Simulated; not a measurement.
**How much do the gradients of SiH6N2F4 depend on the method?**

Cell: a computed structure from the Materials Project (it need not be an observed phase).

```cif
data_SiH6N2F4
_symmetry_space_group_name_H-M 'P2_1/c'
_symmetry_Int_Tables_number 14
_cell_length_a 5.1186
_cell_length_b 7.2194
_cell_length_c 6.8996
_cell_angle_alpha 90.000
_cell_angle_beta 92.115
_cell_angle_gamma 90.000
loop_
_atom_site_label
_atom_site_type_symbol
_atom_site_symmetry_multiplicity
_atom_site_Wyckoff_symbol
_atom_site_fract_x
_atom_site_fract_y
_atom_site_fract_z
Si Si 2 a 0.0000 0.5000 0.5000
H3 H 4 e 0.5849 0.4863 0.3034
H7 H 4 e 0.8213 0.5687 0.1701
H11 H 4 e 0.8005 0.3411 0.2103
N N 4 e 0.7789 0.4697 0.2719
F19 F 4 e 0.8909 0.7222 0.5166
F23 F 4 e 0.2479 0.5751 0.3582
```

One atom of each set is listed.

First run. The numbers come from a DFT calculation (PBE, plane waves and PAW, scalar-relativistic, 420 eV cutoff, Γ-centred 4×3×3 k-points, Fermi–Dirac smearing 0.02 eV).

| site | V_zz (10²¹ V/m²) | η |
| --- | --- | --- |
| Si | 0.75 | 0.90 |
| H3 | 3.01 | 0.04 |
| H7 | 3.03 | 0.03 |
| H11 | 3.12 | 0.03 |
| N | -2.99 | 0.02 |
| F19 | 12.46 | 0.05 |
| F23 | 11.69 | 0.10 |

Second run. The same atoms and settings, except that the functional is r2SCAN and the cutoff is 500 eV.

Q: What does the second run give?

A: 

```csv
site,V_zz,η,change of V_zz
Si,0.75,0.88,0.00
H3,2.95,0.04,-0.06
H7,2.96,0.04,-0.07
H11,3.05,0.03,-0.07
N,-3.20,0.02,-0.21
F19,12.44,0.06,-0.02
F23,11.76,0.08,+0.07
```

The largest change of V_zz is on N, from -2.99 to -3.20. In per cent, |V_zz| changes by 0 on Si, -2 on H, +7 on N, 0 to +1 on F (all sites that start above 0.5).

The lattice is static: at room temperature NH₃ may turn and average the couplings of its hydrogen.
For the second run: The largest force is 0.6 eV/Å, so the atoms aren't at the calculated equilibrium and relaxing them would move these values.

Time and hardware: of two timed runs behind this (inputs of 26 atoms), the shorter took 21 s of wall time and the longer 45 s, on one thread of Arm Neoverse V2. Launch command: `dft run input.yaml --threads 1 --pin off --max-ram 2560MiB --backend cpu --events-out ev --progress --plain --runs-dir out`. The hosts were shared with other jobs. The program was a development build.
